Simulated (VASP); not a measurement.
TePtSe:

```
Pt Te Se
1.0
     3.90767    0.00000    0.00000
    -1.95383    3.38414    0.00000
     0.00000    0.00000    5.34241
Pt Te Se
1 1 1
Direct
  0.33333 0.66667 0.99249
  0.00000 0.00000 0.25261
  0.66667 0.33333 0.75490
```

The cell comes from a database or a generator and needn't be the stable form of this composition.

```yaml
Program: VASP 6.6.1
Task: relaxation of cell and atoms
Functional: PBE
Potentials_or_basis: VASP PAW PBE potentials, release 64 (Pt, Te, Se)
Cutoff: 600 eV
k_mesh: 8 × 8 × 5
Occupations: fermi-dirac, width 0.05 eV
Spin: no spin polarisation
```

At the start: pressure 1.9 GPa; volume 23.55 Å³/atom.

Task: How do energy, volume and symmetry change on relaxing?

Result: Over 13 steps the energy falls by 3.8 meV/atom and the volume is 23.52 Å³/atom (-0.1 %); space group P3m1 (No. 156, to 0.05 Å).

Step by step:
```tsv
step	energy change (eV)	largest force (eV/Å)	pressure (GPa)	volume (Å³)
1	0.0000	0.2497	1.92	70.65
2	0.0095	0.3390	-2.75	73.58
3	-0.0084	0.0179	-0.11	71.81
4	-0.0084	0.0179	-0.08	71.79
5	-0.0092	0.0180	-0.06	71.71
6	-0.0099	0.0745	-0.03	71.54
7	-0.0103	0.0501	-0.13	71.44
8	-0.0109	0.0368	-0.36	71.14
9	-0.0111	0.0408	-0.28	71.02
10	-0.0114	0.0532	-0.01	70.65
11	-0.0114	0.0542	0.02	70.61
12	-0.0114	0.0426	0.01	70.60
13	-0.0115	0.0072	0.00	70.56
```

Final structure:
```xyz
3
Lattice="3.9499 0.0000 0.0000 -1.9750 3.4207 0.0000 0.0000 0.0000 5.2221" Properties=species:S:1:pos:R:3 pbc="T T T"
Pt    0.0000    2.2805    5.1797
Te    0.0000    0.0000    1.3471
Se    1.9750    1.1402    3.9175
```

Timing: the PBE cell relaxation behind this (3 atoms in its input) took 2.6 min of wall time on one MPI rank of Intel Xeon Platinum 8559C (Emerald Rapids). Launch command: `mpirun -np 1 vasp_std > vasp.out`. The host was shared, so the time is rough.
